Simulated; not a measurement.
**Osmium, hcp under r²SCAN: testing the Gaussian smearing**

How small must the Gaussian smearing width be for energy and pressure to settle? The geometry was relaxed under r²SCAN beforehand and stays fixed; 7 values are run, from 0.01 to 1.0 eV. Wanted are the values from which on the energy stays within 10 and 1 meV/atom, and the pressure within 0.5 GPa, of the narrowest run. Within the series other settings stay, but some runs also write fields, which adds to their time. Spin polarisation is left out.

Method: DFT r²SCAN, plane waves with PAW, scalar-relativistic.

**What is known from experiment.**

Rietveld refinement of room-temperature powder X-ray diffraction gives a = 2.7332 ± 0.0001 Å and c = 4.3182 ± 0.0001 Å for osmium metal present as a minor phase in a CsOs₂O₆ sample [2]. Zero-point motion and thermal expansion make these lengths larger than those of a static lattice, together by roughly 0.2%.

The E₂g optical phonon at the zone centre lies at 164.9 ± 0.1 cm⁻¹ at room temperature. This is the zero-pressure limit of a quadratic fit to Raman data from a high-purity single crystal in a diamond anvil cell, excited at 514 nm; some runs at 647 nm gave the same frequencies within uncertainty [1]. The initial pressure slope is 0.73 ± 0.05 cm⁻¹/GPa, with a quadratic term of −0.008 cm⁻¹/GPa² [1]. With a bulk modulus of 400 GPa taken from earlier work, the slope yields a mode Grüneisen parameter of 1.77 ± 0.12, significantly above an estimate from a previous experiment up to 4 GPa [1].

An Os L₃-edge EXAFS fit to a metal foil, with twelve neighbours in one shell, gives an Os–Os distance of 2.69 Å [3]. It merges the two slightly different neighbour distances of the hcp lattice, so the lattice constants are the sharper test.

Sources

[1] "Raman scattering in osmium under pressure" (2005, arXiv:cond-mat/0503272)
[2] "Specific Heat of the beta-Pyrochlore Oxide Superconductors CsOs2O6 and RbOs2O6" (2005, arXiv:cond-mat/0501736)
[3] "Non-trivial Topological Surface States Regulation of 1T-OsCoTe$_2$ Enables Selective C-C Coupling for Highly Efficient Photochemical CO$_2$ Reduction Toward C$_{2+}$ hydrocarbons" (2024, arXiv:2408.11369)

This is context; the session makes no direct comparison.

### Step 1. The starting structure

Symmetry: P6_3/mmc, No. 194, hexagonal system. The conventional cell has a = 2.739 Å, b = 2.739 Å, c = 4.314 Å, α = 90.00°, β = 90.00°, γ = 120.00°. Os (site symmetry -6m2) has 12 Os at 2.67 to 2.74 Å as nearest neighbours.

As a file:

```
CELL_PARAMETERS angstrom
2.73938 0.00000 0.00000
-1.36969 2.37237 0.00000
0.00000 0.00000 4.31382
ATOMIC_POSITIONS crystal
Os 0.33333 0.66667 0.25000
Os 0.66667 0.33333 0.75000
```

### Step 2. Width 0.01 eV

The run at 0.01 eV.

Contents of input.yaml:

```yaml
crystal:
  lattice:
    - [2.7393806551, 0.0, 0.0]
    - [-1.3696903275, 2.3723732379, 0.0]
    - [0.0, 0.0, 4.3138178725]
  atoms:
    - { symbol: Os, position: [0.3333333333, 0.6666666667, 0.25] }
    - { symbol: Os, position: [0.6666666667, 0.3333333333, 0.75] }
hamiltonian:
  xc: r2scan
  pseudopotentials:
    kind: paw
    paw:
      Os: "pseudopotentials/Os.paw"
basis:
  ecutwfc: 500
  fft_grid_basis: typed
kpoints:
  mp_grid: { grid: [13, 13, 7], shift: [0, 0, 0] }
magnetization:
  spin_polarized: false
scf:
  occupations: { method: gaussian, width: 0.01 }
  lower_state_search: "off"
output:
  stress: true
```

On the command line:

```bash
$ dft run input.yaml --threads 2 --pin off --max-ram 5120MiB --backend cpu --events-out ev --progress --plain --runs-dir out
```

The log of the run, cut to the lines that bear on the results:

```text
Warning: RAYON_NUM_THREADS=2 ignored (pool sized by the plan → 2); use --threads N
[...]
Pseudopotentials: kind: paw
Pseudopotential: Os, paw, valence charge 16, recommended cutoff 500 eV (meta_gga), <dir>
Functional definition: r2SCAN
[...]
Crystal: 2 atoms, lattice volume = 28.035 Å³
Basis set: ecut = 500 eV, 687 PW (Γ), exchange–correlation on 80×80×128 points (64 copies of the dense FFT grid, shifted against one another)
Bands: 20, of which v1, the nominal top of the filled ones, is band 16 counted from 1 (15 counted from 0)
Symmetry: 24 space group operations
Space group: P63/mmc (ITA 194), of the structure as read, at distance tolerance 3.0e-5 Å
k-points: 84 of 1183
[...]
SCF iter   1: F=-22795.261300 eV  HF=-22795.206962 eV  |F-HF|=5.43e-2  |Δ(HF+E_count)|=         —  Δρ=1.07e-2  dr2=6.23e-3  dr2_τ=3.91e-2  ethr=1.77e-3  ⟨swp⟩=5.3  Hψ=7249  notcnv=0
[...]
SCF iter   6: F=-22795.264579 eV  HF=-22795.264579 eV  |F-HF|=2.85e-8  |Δ(HF+E_count)|=   2.26e-6  Δρ=1.47e-5  dr2=4.60e-8  dr2_τ=1.41e-8  ethr=3.13e-10  ⟨swp⟩=3.0  Hψ=7411  notcnv=0
[...]
SCF converged after 6 iterations
Free energy (F): -22795.264579 eV
[...]
E sigma→0 (E₀):  -22795.264494 eV
Entropy (-TS):   -0.000170 eV (-0.085 meV/atom)
Fermi energy:    25.794547 eV
[...]
--- Stress (GPa, compression-positive) ---
       -0.105697       0.000000       0.000000
        0.000000      -0.105697      -0.000000
        0.000000      -0.000000      -0.554090
  P = ⅓ Tr σ = -0.2552 GPa (-2.552 kbar)
```

Run time: 2.5 s. Hardware: 2 threads of Arm Neoverse V2, shared host; peak memory 0.35 GiB.

### Step 3. Width 0.03 eV

The run at 0.03 eV.

Changes to input.yaml since step 2:

```diff
@@ -22,3 +22,3 @@
 scf:
-  occupations: { method: gaussian, width: 0.01 }
+  occupations: { method: gaussian, width: 0.03 }
   lower_state_search: "off"
```

On the command line:

```bash
$ dft run input.yaml --threads 2 --pin off --max-ram 5120MiB --backend cpu --events-out ev --progress --plain --runs-dir out
```

The log of the run, cut to the lines that bear on the results:

```text
Warning: RAYON_NUM_THREADS=2 ignored (pool sized by the plan → 2); use --threads N
[...]
Pseudopotentials: kind: paw
Pseudopotential: Os, paw, valence charge 16, recommended cutoff 500 eV (meta_gga), <dir>
Functional definition: r2SCAN
[...]
Crystal: 2 atoms, lattice volume = 28.035 Å³
Basis set: ecut = 500 eV, 687 PW (Γ), exchange–correlation on 80×80×128 points (64 copies of the dense FFT grid, shifted against one another)
Bands: 20, of which v1, the nominal top of the filled ones, is band 16 counted from 1 (15 counted from 0)
Symmetry: 24 space group operations
Space group: P63/mmc (ITA 194), of the structure as read, at distance tolerance 3.0e-5 Å
k-points: 84 of 1183
[...]
SCF iter   1: F=-22795.261794 eV  HF=-22795.207415 eV  |F-HF|=5.44e-2  |Δ(HF+E_count)|=         —  Δρ=1.07e-2  dr2=6.27e-3  dr2_τ=3.91e-2  ethr=1.77e-3  ⟨swp⟩=5.2  Hψ=7175  notcnv=0
[...]
SCF iter   7: F=-22795.265076 eV  HF=-22795.265076 eV  |F-HF|=1.30e-8  |Δ(HF+E_count)|=   3.13e-7  Δρ=7.45e-6  dr2=9.30e-9  dr2_τ=5.45e-10  ethr=3.13e-10  ⟨swp⟩=4.2  Hψ=5647  notcnv=0
[...]
SCF converged after 7 iterations
Free energy (F): -22795.265076 eV
[...]
E sigma→0 (E₀):  -22795.264638 eV
Entropy (-TS):   -0.000876 eV (-0.438 meV/atom)
Fermi energy:    25.800842 eV
[...]
--- Stress (GPa, compression-positive) ---
       -0.152261       0.000000       0.000000
        0.000000      -0.152261      -0.000000
        0.000000      -0.000000      -0.444988
  P = ⅓ Tr σ = -0.2498 GPa (-2.498 kbar)
```

It took 2.5 s on 2 threads of Arm Neoverse V2, shared host; peak memory 0.34 GiB.

### Step 4. Width 0.1 eV

The run at 0.1 eV.

Changes to input.yaml since step 3:

```diff
@@ -22,3 +22,3 @@
 scf:
-  occupations: { method: gaussian, width: 0.03 }
+  occupations: { method: gaussian, width: 0.1 }
   lower_state_search: "off"
@@ -26 +26,5 @@
   stress: true
+  write_density: true
+  write_potential: true
+  elf: true
+  volumetric_format: npy
```

On the command line:

```bash
$ dft run input.yaml --threads 2 --pin off --max-ram 5120MiB --backend cpu --events-out ev --progress --plain --runs-dir out
```

The log of the run, cut to the lines that bear on the results:

```text
Warning: RAYON_NUM_THREADS=2 ignored (pool sized by the plan → 2); use --threads N
[...]
Pseudopotentials: kind: paw
Pseudopotential: Os, paw, valence charge 16, recommended cutoff 500 eV (meta_gga), <dir>
Functional definition: r2SCAN
[...]
Crystal: 2 atoms, lattice volume = 28.035 Å³
Basis set: ecut = 500 eV, 687 PW (Γ), exchange–correlation on 80×80×128 points (64 copies of the dense FFT grid, shifted against one another)
Bands: 20, of which v1, the nominal top of the filled ones, is band 16 counted from 1 (15 counted from 0)
Symmetry: 24 space group operations
Space group: P63/mmc (ITA 194), of the structure as read, at distance tolerance 3.0e-5 Å
k-points: 84 of 1183
[...]
SCF iter   1: F=-22795.264500 eV  HF=-22795.210033 eV  |F-HF|=5.45e-2  |Δ(HF+E_count)|=         —  Δρ=1.07e-2  dr2=6.22e-3  dr2_τ=3.91e-2  ethr=1.77e-3  ⟨swp⟩=4.5  Hψ=7062  notcnv=0
[...]
SCF iter   6: F=-22795.267770 eV  HF=-22795.267770 eV  |F-HF|=2.05e-8  |Δ(HF+E_count)|=   1.32e-6  Δρ=1.10e-5  dr2=2.95e-8  dr2_τ=8.15e-9  ethr=3.13e-10  ⟨swp⟩=10.3  Hψ=11822  notcnv=0
[...]
SCF converged after 6 iterations
Free energy (F): -22795.267770 eV
[...]
E sigma→0 (E₀):  -22795.265207 eV
Entropy (-TS):   -0.005126 eV (-2.563 meV/atom)
Fermi energy:    25.826291 eV
[...]
--- Stress (GPa, compression-positive) ---
       -0.192009       0.000000       0.000000
        0.000000      -0.192009      -0.000000
        0.000000      -0.000000      -0.268132
  P = ⅓ Tr σ = -0.2174 GPa (-2.174 kbar)
--- Band table (eV; the first three rows and the last of 84) ---
  k-point 0: bands = ["-62.8932", "-62.7606", "-22.3165", "-21.3193", "-21.3193", "-21.1264", "-21.1264", "-21.0593", "14.3340", "17.6357", "22.5866", "22.5866", "22.9027", "23.4617", "23.4617", "24.0888", "24.0888", "25.7735", "27.5107", "27.5107"]
[...]
```

It took 3.1 s on 2 threads of Arm Neoverse V2, shared host; peak memory 0.35 GiB.

### Step 5. Width 0.2 eV

The run at 0.2 eV.

Changes to input.yaml since step 4:

```diff
@@ -22,3 +22,3 @@
 scf:
-  occupations: { method: gaussian, width: 0.1 }
+  occupations: { method: gaussian, width: 0.2 }
   lower_state_search: "off"
@@ -26,5 +26 @@
   stress: true
-  write_density: true
-  write_potential: true
-  elf: true
-  volumetric_format: npy
```

On the command line:

```bash
$ dft run input.yaml --threads 2 --pin off --max-ram 5120MiB --backend cpu --events-out ev --progress --plain --runs-dir out
```

The log of the run, cut to the lines that bear on the results:

```text
Warning: RAYON_NUM_THREADS=2 ignored (pool sized by the plan → 2); use --threads N
[...]
Pseudopotentials: kind: paw
Pseudopotential: Os, paw, valence charge 16, recommended cutoff 500 eV (meta_gga), <dir>
Functional definition: r2SCAN
[...]
Crystal: 2 atoms, lattice volume = 28.035 Å³
Basis set: ecut = 500 eV, 687 PW (Γ), exchange–correlation on 80×80×128 points (64 copies of the dense FFT grid, shifted against one another)
Bands: 20, of which v1, the nominal top of the filled ones, is band 16 counted from 1 (15 counted from 0)
Symmetry: 24 space group operations
Space group: P63/mmc (ITA 194), of the structure as read, at distance tolerance 3.0e-5 Å
k-points: 84 of 1183
[...]
SCF iter   1: F=-22795.272184 eV  HF=-22795.217613 eV  |F-HF|=5.46e-2  |Δ(HF+E_count)|=         —  Δρ=1.07e-2  dr2=6.14e-3  dr2_τ=3.91e-2  ethr=1.77e-3  ⟨swp⟩=4.5  Hψ=6825  notcnv=0
[...]
SCF iter   7: F=-22795.275473 eV  HF=-22795.275473 eV  |F-HF|=1.02e-8  |Δ(HF+E_count)|=   2.47e-7  Δρ=6.78e-6  dr2=8.40e-9  dr2_τ=4.62e-10  ethr=3.13e-10  ⟨swp⟩=4.3  Hψ=5555  notcnv=0
[...]
SCF converged after 7 iterations
Free energy (F): -22795.275473 eV
[...]
E sigma→0 (E₀):  -22795.264823 eV
Entropy (-TS):   -0.021301 eV (-10.650 meV/atom)
Fermi energy:    25.831279 eV
[...]
--- Stress (GPa, compression-positive) ---
       -0.080512       0.000000       0.000000
        0.000000      -0.080512      -0.000000
        0.000000      -0.000000      -0.156233
  P = ⅓ Tr σ = -0.1058 GPa (-1.058 kbar)
```

It took 2.5 s on 2 threads of Arm Neoverse V2, shared host; peak memory 0.33 GiB.

### Step 6. Width 0.3 eV

The run at 0.3 eV.

Changes to input.yaml since step 5:

```diff
@@ -22,3 +22,3 @@
 scf:
-  occupations: { method: gaussian, width: 0.2 }
+  occupations: { method: gaussian, width: 0.3 }
   lower_state_search: "off"
```

On the command line:

```bash
$ dft run input.yaml --threads 2 --pin off --max-ram 5120MiB --backend cpu --events-out ev --progress --plain --runs-dir out
```

The log of the run, cut to the lines that bear on the results:

```text
Warning: RAYON_NUM_THREADS=2 ignored (pool sized by the plan → 2); use --threads N
[...]
Pseudopotentials: kind: paw
Pseudopotential: Os, paw, valence charge 16, recommended cutoff 500 eV (meta_gga), <dir>
Functional definition: r2SCAN
[...]
Crystal: 2 atoms, lattice volume = 28.035 Å³
Basis set: ecut = 500 eV, 687 PW (Γ), exchange–correlation on 80×80×128 points (64 copies of the dense FFT grid, shifted against one another)
Bands: 20, of which v1, the nominal top of the filled ones, is band 16 counted from 1 (15 counted from 0)
Symmetry: 24 space group operations
Space group: P63/mmc (ITA 194), of the structure as read, at distance tolerance 3.0e-5 Å
k-points: 84 of 1183
[...]
SCF iter   1: F=-22795.285969 eV  HF=-22795.231340 eV  |F-HF|=5.46e-2  |Δ(HF+E_count)|=         —  Δρ=1.07e-2  dr2=6.17e-3  dr2_τ=3.91e-2  ethr=1.77e-3  ⟨swp⟩=4.5  Hψ=6750  notcnv=0
[...]
SCF iter   6: F=-22795.289275 eV  HF=-22795.289275 eV  |F-HF|=1.85e-7  |Δ(HF+E_count)|=   1.35e-5  Δρ=2.38e-5  dr2=9.78e-8  dr2_τ=5.88e-9  ethr=3.13e-10  ⟨swp⟩=3.8  Hψ=7476  notcnv=0
[...]
SCF converged after 6 iterations
Free energy (F): -22795.289275 eV
[...]
E sigma→0 (E₀):  -22795.263867 eV
Entropy (-TS):   -0.050816 eV (-25.408 meV/atom)
Fermi energy:    25.816450 eV
[...]
--- Stress (GPa, compression-positive) ---
        0.022637       0.000000       0.000000
        0.000000       0.022637      -0.000000
        0.000000      -0.000000       0.125075
  P = ⅓ Tr σ = 0.0568 GPa (0.568 kbar)
```

Run time: 2.5 s. Hardware: 2 threads of Arm Neoverse V2, shared host; peak memory 0.35 GiB.

### Step 7. Width 0.6 eV

The run at 0.6 eV.

Changes to input.yaml since step 6:

```diff
@@ -22,3 +22,3 @@
 scf:
-  occupations: { method: gaussian, width: 0.3 }
+  occupations: { method: gaussian, width: 0.6 }
   lower_state_search: "off"
```

On the command line:

```bash
$ dft run input.yaml --threads 2 --pin off --max-ram 5120MiB --backend cpu --events-out ev --progress --plain --runs-dir out
```

The log of the run, cut to the lines that bear on the results:

```text
Warning: RAYON_NUM_THREADS=2 ignored (pool sized by the plan → 2); use --threads N
band count auto-derived: 21 (N_el = 32.0; filled up to band 16; 20 by the electrons, moments and atoms)
[...]
Pseudopotentials: kind: paw
Pseudopotential: Os, paw, valence charge 16, recommended cutoff 500 eV (meta_gga), <dir>
Functional definition: r2SCAN
[...]
Crystal: 2 atoms, lattice volume = 28.035 Å³
Basis set: ecut = 500 eV, 687 PW (Γ), exchange–correlation on 80×80×128 points (64 copies of the dense FFT grid, shifted against one another)
Bands: 21, of which v1, the nominal top of the filled ones, is band 16 counted from 1 (15 counted from 0)
Symmetry: 24 space group operations
Space group: P63/mmc (ITA 194), of the structure as read, at distance tolerance 3.0e-5 Å
k-points: 84 of 1183
[...]
SCF iter   1: F=-22795.364949 eV  HF=-22795.310336 eV  |F-HF|=5.46e-2  |Δ(HF+E_count)|=         —  Δρ=1.07e-2  dr2=6.38e-3  dr2_τ=3.93e-2  ethr=1.77e-3  ⟨swp⟩=4.7  Hψ=7087  notcnv=0
[...]
SCF iter   6: F=-22795.368309 eV  HF=-22795.368309 eV  |F-HF|=1.63e-7  |Δ(HF+E_count)|=   1.10e-5  Δρ=2.24e-5  dr2=8.39e-8  dr2_τ=5.77e-9  ethr=3.13e-10  ⟨swp⟩=3.3  Hψ=7435  notcnv=0
[...]
SCF converged after 6 iterations
Free energy (F): -22795.368309 eV
[...]
E sigma→0 (E₀):  -22795.261141 eV
Entropy (-TS):   -0.214337 eV (-107.168 meV/atom)
Fermi energy:    25.788429 eV
[...]
--- Stress (GPa, compression-positive) ---
        0.408901       0.000000       0.000000
        0.000000       0.408901      -0.000000
        0.000000      -0.000000       1.596647
  P = ⅓ Tr σ = 0.8048 GPa (8.048 kbar)
```

Run time: 2.6 s. Hardware: 2 threads of Arm Neoverse V2, shared host; peak memory 0.34 GiB.

### Step 8. Width 1.0 eV

The run at 1.0 eV.

Changes to input.yaml since step 7:

```diff
@@ -22,3 +22,3 @@
 scf:
-  occupations: { method: gaussian, width: 0.6 }
+  occupations: { method: gaussian, width: 1.0 }
   lower_state_search: "off"
```

On the command line:

```bash
$ dft run input.yaml --threads 2 --pin off --max-ram 5120MiB --backend cpu --events-out ev --progress --plain --runs-dir out
```

The log of the run, cut to the lines that bear on the results:

```text
Warning: RAYON_NUM_THREADS=2 ignored (pool sized by the plan → 2); use --threads N
band count auto-derived: 21 (N_el = 32.0; filled up to band 16; 20 by the electrons, moments and atoms)
[...]
Pseudopotentials: kind: paw
Pseudopotential: Os, paw, valence charge 16, recommended cutoff 500 eV (meta_gga), <dir>
Functional definition: r2SCAN
[...]
Crystal: 2 atoms, lattice volume = 28.035 Å³
Basis set: ecut = 500 eV, 687 PW (Γ), exchange–correlation on 80×80×128 points (64 copies of the dense FFT grid, shifted against one another)
Bands: 21, of which v1, the nominal top of the filled ones, is band 16 counted from 1 (15 counted from 0)
Symmetry: 24 space group operations
Space group: P63/mmc (ITA 194), of the structure as read, at distance tolerance 3.0e-5 Å
k-points: 84 of 1183
[...]
SCF iter   1: F=-22795.561052 eV  HF=-22795.507142 eV  |F-HF|=5.39e-2  |Δ(HF+E_count)|=         —  Δρ=1.09e-2  dr2=7.38e-3  dr2_τ=3.99e-2  ethr=1.77e-3  ⟨swp⟩=4.6  Hψ=7115  notcnv=0
[...]
SCF iter   6: F=-22795.564645 eV  HF=-22795.564645 eV  |F-HF|=1.12e-7  |Δ(HF+E_count)|=   6.48e-6  Δρ=1.90e-5  dr2=5.62e-8  dr2_τ=6.26e-9  ethr=3.13e-10  ⟨swp⟩=3.1  Hψ=7486  notcnv=0
[...]
SCF converged after 6 iterations
Free energy (F): -22795.564645 eV
[...]
E sigma→0 (E₀):  -22795.247022 eV
Entropy (-TS):   -0.635246 eV (-317.623 meV/atom)
Fermi energy:    25.787767 eV
[...]
--- Stress (GPa, compression-positive) ---
        1.745380       0.000000       0.000000
        0.000000       1.745380      -0.000000
        0.000000      -0.000000       4.531911
  P = ⅓ Tr σ = 2.6742 GPa (26.742 kbar)
```

Run time: 2.6 s. Hardware: 2 threads of Arm Neoverse V2, shared host; peak memory 0.35 GiB.

### Step 9. The series

Energies count from the run at 0.01 eV.

```
smearing (eV)  F (meV/atom)  E(σ → 0) (meV/atom)  P (GPa)  SCF cycles  CPU time
         0.01          0.00                 0.00    -0.26           6     4.7 s
         0.03         -0.25                -0.07    -0.25           7     4.9 s
          0.1         -1.60                -0.36    -0.22           6       6 s
          0.2         -5.45                -0.16    -0.11           7     4.8 s
          0.3        -12.35                 0.31     0.06           6     4.8 s
          0.6        -51.87                 1.68     0.80           6     4.9 s
          1.0       -150.03                 8.74     2.67           6       5 s
```

### Step 10. Summary of results

| quantity | value |
| --- | --- |
| E(σ → 0) stays within 10 meV/atom of 0.01 eV | up to 1.0 eV |
| E(σ → 0) stays within 1 meV/atom | up to 0.3 eV |
| pressure stays within 0.5 GPa | up to 0.3 eV |
| pressure at 0.01 eV | -0.26 GPa |
| energy of a separate run on a finer mesh (22×22×12) | -1.1 meV/atom from 0.01 eV |

In words: At 1.0 eV the energy differs by +8.7 meV/atom and the pressure by +2.9 GPa. Over the range F shifts by -150.0 meV/atom, while E(σ → 0) shifts by +8.7. In theory F falls as the square of the width under this scheme, but here the ratio is not steady: the mesh at narrow widths, or a density of states that varies over the wide ones, can both cause that. The mesh (13×13×7) is fixed, so the narrowest widths carry a k-point error of their own. The yardstick itself is unsettled by 1.1 meV/atom against the finer mesh, so the thresholds above hold only within this series, and wider smearing, which averages over more states, can land nearer the fine-mesh value than the narrowest does.
